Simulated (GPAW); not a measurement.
Crystal: Pd.

```
Pd
1.0
     0.00000    1.94650    1.94650
     1.94650    0.00000    1.94650
     1.94650    1.94650    0.00000
Pd
1
Direct
  0.00000 0.00000 0.00000
```

- Program: GPAW 26.7.0
- Task: relaxation of cell and atoms
- Functional: PBE
- Potentials or basis: GPAW PAW data sets (gpaw-data 1.2.1)
- Cutoff: 600 eV
- Basis: pw
- k mesh: 12 × 12 × 12
- Occupations: fermi-dirac, width 0.05 eV
- Spin: no spin polarisation

At the start: pressure 6.9 GPa; volume 14.75 Å³/atom.

Problem. How do energy, volume and symmetry change on relaxing?

Solution. Over 3 steps the energy falls by 11.2 meV/atom and the volume is 15.30 Å³/atom (+3.7 %); space group Fm-3m (No. 225, to 0.05 Å).

Step by step:
```
step  energy change (eV)  largest force (eV/Å)  pressure (GPa)  volume (Å³)
   1              0.0000                0.0000            6.91        14.75
   2             -0.0105                0.0000            1.70        15.16
   3             -0.0112                0.0000            0.10        15.30
```

Final structure:
```
Pd
1.0
     0.00000    1.97033    1.97033
     1.97033    0.00000    1.97033
     1.97033    1.97033    0.00000
Pd
1
Direct
  0.00000 0.00000 0.00000
```

Caveat: the real-space grid changes only in steps as the cell moves.

The PBE cell relaxation behind this needed 31 s of wall time on one thread of Arm Neoverse V1. The host was shared, so the time is rough.
